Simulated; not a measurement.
## Equation of state of CdIn2Te4 and its gap

A database entry relaxed whole under r2SCAN (I-4):

```
Cd In Te
1.0
    -3.18211    3.18211    6.28687
     3.18211   -3.18211    6.28687
     3.18211    3.18211   -6.28687
Cd In Te
1 2 4
Direct
  0.00000 0.00000 0.00000
  0.50000 0.50000 0.00000
  0.75000 0.25000 0.50000
  0.36832 0.40891 0.50489
  0.59109 0.09598 0.95941
  0.90402 0.86343 0.49511
  0.13657 0.63168 0.04059
```

The cell was scaled uniformly, its shape held, and the atoms relaxed at each volume with plane-wave PAW DFT (r2SCAN, 500 eV, 6×6×6 Γ-centred mesh, fermi-dirac occupations of width 0.020 eV; no spin, no spin-orbit coupling). One row is withheld.

```tsv
volume (Å³/atom)	energy over the lowest (meV/atom)	pressure (GPa)	gap over mesh and path (eV)
34.194	11.8	1.85	1.399
34.922	5.0	1.13	1.385
35.649	1.2	0.53	1.369
36.377	0.0	0.00	1.349
37.104	1.1	-0.48	1.325
37.832	?	?	?
38.560	9.2	-1.30	1.266
```

Task: Fit the pressures of the other rows to the third-order Birch-Murnaghan form.

Result: With f = [(V₀/V)^(2/3) − 1]/2 and P = 3B₀f(1 + 2f)^(5/2)[1 + 3(B₀′ − 4)f/2], least squares gives V₀ = 36.37 Å³ an atom, B₀ = 25.6 GPa and B₀′ = 5.0; the rows miss the fit by 0.02 GPa. The slope of the energies differs from these pressures by less than 0.05 GPa.

Task: How does the gap move with volume?

Result: A parabola in ln(V/V₀) through the other rows has the slope dE_g/d ln V = -1.1 eV at V₀, so by B₀ the gap moves by +44 meV a GPa at this fixed shape: it widens under pressure.

Task: What does the withheld row hold?

Result: The fit gives -0.92 GPa at 37.832 Å³; the run gave -0.91 GPa and 4.2 meV an atom. Its gap is 1.296 eV, against 1.297 eV from the parabola.

Caveats: the shape of the cell was held, so B₀ is an upper bound where the axes differ in stiffness; 0 K, fixed nuclei; the symmetry was kept, and this need not be the phase that is stable at 0 K; one mesh for all volumes; r2SCAN gaps lie as a rule under measured ones; the slope of the gap can be off by tens of per cent, more where shallow d levels or spin-orbit coupling act on the edges; the relaxed cell lies far from the entry, by an error of the functional or of the entry; no spin-orbit coupling, which narrows gaps of heavier elements; pressure is positive in compression.

Time and hardware: 8 timed runs behind this (inputs of 7 atoms) took 2.3 to 4.5 min of wall time each (median 3.5 min), on 2 threads of Intel Xeon Platinum 8375C (Ice Lake). Launch command: `dft run input.yaml --threads 2 --pin off --max-ram 5632MiB --backend cpu --events-out ev --progress --plain --runs-dir out`. The hosts were shared with other jobs. The program was a development build.
